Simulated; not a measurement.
## CaH4Cl2O2: gradients before and after relaxing the atoms

Start: a refined structure from the COD.

Space group Pbcn (No. 60); a = 5.8930, b = 7.4690, c = 12.0700 Å.

| site | Wyckoff | site symmetry | x | y | z |
| --- | --- | --- | --- | --- | --- |
| Ca | 4c | .2. | 0.0000 | 0.2157 | 0.2500 |
| H5 | 8d | 1 | 0.3990 | 0.2909 | 0.0988 |
| H13 | 8d | 1 | 0.2498 | 0.1461 | 0.0360 |
| Cl | 8d | 1 | 0.7275 | 0.4509 | 0.1380 |
| O | 8d | 1 | 0.2645 | 0.2107 | 0.1082 |

One atom of each set is listed.

Level of theory: DFT, PBE, plane waves and PAW, scalar-relativistic, 420 eV cutoff, Γ-centred 4×3×2 k-points, Fermi–Dirac smearing 0.02 eV.

The largest force at the start is 1.0 eV/Å. Relaxing the ions at fixed cell moves them by 0.307 Å at most (atom 12, H) and 0.176 Å rms.

| site | moved (Å) | first shell before | first shell after | V_zz before (10²¹ V/m²) | η before |
| --- | --- | --- | --- | --- | --- |
| Ca | 0.080 | 2 O at 2.32 Å, 4 Cl at 2.74–2.75 Å | 2 O at 2.31 Å, 4 Cl at 2.76–2.78 Å | -3.01 | 0.30 |
| H5 | 0.307 | 1 O at 1.00 Å | 1 O at 0.99 Å | 3.24 | 0.14 |
| H13 | 0.088 | 1 O at 1.00 Å | 1 O at 0.98 Å | 3.19 | 0.15 |
| Cl | 0.156 | 2 Ca at 2.74–2.75 Å; also 2 H at 2.23–2.32 Å | 2 Ca at 2.76–2.78 Å; also 2 H at 2.17–2.18 Å | -3.65 | 0.03 |
| O | 0.097 | 2 H at 1.00 Å, angle 105° | 2 H at 0.98–0.99 Å, angle 106° | -15.30 | 0.68 |

**Question.** How do the gradients change?

**Answer.** 

```tsv
site	V_zz after	η after	change of V_zz
Ca	-3.59	0.23	-0.58
H5	3.53	0.14	+0.29
H13	3.61	0.13	+0.42
Cl	-2.44	0.51	+1.21
O	-14.52	0.73	+0.78
```

The largest change of V_zz is on Cl, from -3.65 to -2.44. The whole tensor moves most on O, by 5.38 along its most changed direction. In per cent, |V_zz| changes by +19 on Ca, +9 to +13 on H, -33 on Cl, -5 on O (all sites that start above 0.5). Where |V_zz| stays above 0.1, η moves most on Cl, from 0.03 to 0.51. The bond to hydrogen gets shorter (H–O from 1.00 to 0.98 Å), and the gradient at hydrogen rises steeply with it.

The lattice is static: at room temperature water may turn and average the couplings of its hydrogen.

Time and hardware: of two timed runs behind this (inputs of 36 atoms), the shorter took 59 s of wall time and the longer 5.1 min, on one thread of Arm Neoverse V2. Launch command: `dft run input.yaml --threads 1 --pin off --max-ram 3072MiB --backend cpu --events-out ev --progress --plain --runs-dir out`. The hosts were shared with other jobs. The program was a development build.
